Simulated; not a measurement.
CrSBr:

```xyz
6
Lattice="3.5405 0.0000 0.0000 0.0000 4.7555 0.0000 0.0000 0.0000 8.3940" Properties=species:S:1:pos:R:3 pbc="T T T"
Br    1.7702    2.3777    2.8040
Br    0.0000    0.0000    5.5901
Cr    0.0000    2.3777    1.0178
Cr    1.7702    0.0000    7.3762
S     0.0000    0.0000    0.5918
S     1.7702    2.3777    7.8023
```

The cell is a database's computed one.

Base run:

| Item | Value |
| --- | --- |
| Program | unnamed code |
| Functional | r2SCAN |
| Potentials or basis | built-in PAW |
| Cutoff | 500 eV (not typed: the program's choice for these potentials) |
| k mesh | 8 × 6 × 3 |
| Occupations | fermi-dirac, width 0.05 eV |
| Spin | collinear spin, ferromagnetic start |
| Starting moments | [0.0, 0.0, 3.0, 3.0, 0.0, 0.0] μB |
| Hubbard terms | Cr d U = 6.2 eV |

Its results: band gap on the k mesh 0.60 eV, indirect (least direct gap 0.75 eV); pressure 4.8 GPa; net moment 6.00 μB per cell; site moments Br -0.14; Cr +3.20; S -0.36 μB; largest force 0.511 eV/Å.

**Question.** The run is repeated on the same cell with these changes: functional from r2SCAN to PBE; cutoff from 500 eV (not typed: the program's choice for these potentials) to 800 eV; hubbard terms from Cr d U = 6.2 eV to none; hubbard projectors from ortho-atomic (the default) to none. What comes out?

**Answer.** Band gap on the k mesh 0.43 eV, direct; pressure 0.2 GPa; net moment 6.00 μB per cell; site moments Br +0.01; Cr +2.71; S -0.10 μB; largest force 0.141 eV/Å.

Several settings changed at once, so the effect can't be laid on one alone.

Caveats: only a ferromagnetic start was run, and an antiferromagnetic order may lie lower in energy; the magnetic or orbital state may not be the lowest (some runs); the PAW data sets come from PBE, with cores solved anew for the run's functional, which leaves a small shift of forces and pressure (some runs); odd divisions of the mesh miss points on the zone boundary, where band edges often lie, so the gap on the mesh can be too wide (some runs).

Wall-clock times with 6 atoms in the input: PBE single point, 65 s; r2SCAN+U band structure, 2.8 min. They ran on 2 threads of Arm Neoverse V1. Launch command: `dft run input.yaml --threads 2 --pin off --max-ram 5120MiB --backend cpu --events-out ev --progress --plain --runs-dir out`. This isn't a like-for-like benchmark. The hosts were shared with other jobs. The program was a development build.
